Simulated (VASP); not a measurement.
Wanted: the native input for a VASP 6.6.1 run.

| Property | Result |
| --- | --- |
| Task | single point |
| Functional | PBE |
| Potentials or basis | VASP PAW PBE potentials, release 64 (Na_pv, P) |
| Cutoff | 520 eV |
| k mesh | 2 × 2 × 2, shifted |
| Occupations | fermi-dirac, width 0.1551 eV |
| Spin | no spin polarisation |
| Dipole correction | no |
| Further INCAR settings | LREAL = Auto; ALGO = Fast; EDIFF = 1e-06; NBANDS = 66 |

The structure of Na3P lies in POSCAR:

```
Na3P
1.0
   -2.5388366981     -4.3973941532      0.0000000000
   -7.6165100942      4.3973941532      0.0000000000
    0.0000000000      0.0000000000     -8.9695339988
Na P
12 4
Direct
    0.5145954915      0.5106131330      0.7687495249
    0.0368171079     -0.0044791675      0.7237416125
    0.5871985320      0.5467350225      0.2023733898
    0.0062810331      0.0394506774      0.2696079864
    0.0195114138      0.6712235188      0.4425897712
    0.4089617650      0.1230781357      0.4151782022
   -0.1032034153      0.3011853972      0.9448085041
    0.4878768157      0.8261273678      0.9065753027
    0.0068131707      0.7337655177      0.0507051983
    0.5374055102      0.1856756115      0.0960015314
    0.0333003476      0.3115110236      0.5682078914
    0.4710463227      0.8344585947      0.5662648696
    0.0396832518      0.6334514948      0.7509268598
    0.4981705925      0.1334741509      0.7848834734
    0.0438897188      0.3308485304      0.2366254479
    0.4133547251      0.8433334657      0.2611104435
```

These files were run (other wordings do the same):

INCAR

```
SYSTEM = Na3P
  PREC = Accurate
  ENCUT = 520
  EDIFF = 1E-6
  ISMEAR = -1
  SIGMA = 0.1551
  LREAL = Auto
  LASPH = .TRUE.
  NELM = 60
  ALGO = Fast
  ISIF = 2
  LWAVE = .FALSE.
  LCHARG = .TRUE.
  GGA = PE
  LELF = .TRUE.
  LVHAR = .TRUE.
  NBANDS = 66
```

KPOINTS

```
Automatic mesh
0
Gamma
  2 2 2
  0.5 0.5 0.5
```

Potentials or basis: VASP PAW PBE potentials, release 64 (Na_pv, P).

Run with:

```sh
$ cat potpaw_PBE.64/Na_pv/POTCAR potpaw_PBE.64/P/POTCAR > POTCAR
$ mpirun -np 1 vasp_std > vasp.out
```

It gave:

The pressure is 0.5 GPa, the largest force is 1.370 eV/Å and the band gap on the k mesh is 1.51 eV, indirect (least direct gap 1.52 eV).

Caveat: the k mesh is coarse (spacing up to 0.62 Å⁻¹), so the values aren't converged; forces of over 1 eV/Å show positions far from the minimum, so gaps and moduli don't describe the material at rest.

Run time: 3.4 min on 1 thread of Intel(R) Xeon(R) Platinum 8488C (Sapphire Rapids) (shared host), peak memory 0.43 GiB.
